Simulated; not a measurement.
**LuAl3 under changes of volume**

One of the cells (18.109 Å³/atom); the others are scaled copies at fixed shape and fractional positions:

```
CELL_PARAMETERS angstrom
4.16854 0.00000 0.00000
0.00000 4.16854 0.00000
0.00000 0.00000 4.16854
ATOMIC_POSITIONS crystal
Lu 0.00000 0.00000 0.00000
Al 0.50000 0.00000 0.50000
Al 0.50000 0.50000 0.00000
Al 0.00000 0.50000 0.50000
```

The cell comes from a database or a generator and needn't be the stable form of this composition.

| Item | Value |
| --- | --- |
| Program | unnamed code |
| Functional | PBEsol |
| Potentials or basis | all-electron LAPW, scalar-relativistic |
| Cutoff | 186 eV (chosen from the basis error) |
| Basis error allowed | 0.001 eV/atom |
| k mesh | 7 × 7 × 7 |
| Occupations | fermi-dirac, width 0.05 eV |
| Spin | no spin polarisation |

```csv
volume (Å³/atom),energy over the lowest point (meV/atom),pressure (GPa)
17.022,9.27,4.2
17.385,2.37,2.1
17.747,0.00,0.2
18.109,1.70,-1.5
18.471,7.02,-3.0
18.833,?,?
19.195,26.95,-5.6
```

Question: What does the run at 18.833 Å³/atom give?

Answer: Energy over the lowest point 15.56 meV/atom; pressure -4.4 GPa.

Worked out: A Birch-Murnaghan fit of order 3 (a polynomial in V^(-2/3)) to the other rows has its minimum at 17.77 Å³/atom with B0 = V·E''(V) = 87 GPa and B' = 4.6. It gives 15.54 meV/atom at 18.833 Å³/atom, against the run's 15.56, and -dE/dV = -4.4 GPa, against -4.4.

Energies are extrapolated to zero smearing.

Time and hardware: 7 timed runs behind this (PBEsol single point; inputs of 4 atoms) took 6.1 to 7.1 s of wall time each (median 6.6 s), on 2 threads of Arm Neoverse V2. Launch command: `dft run input.yaml --threads 2 --pin off --max-ram 8192MiB --backend cpu --events-out ev --progress --plain --runs-dir out`. The hosts were shared, so the times are rough. The program was a development build.
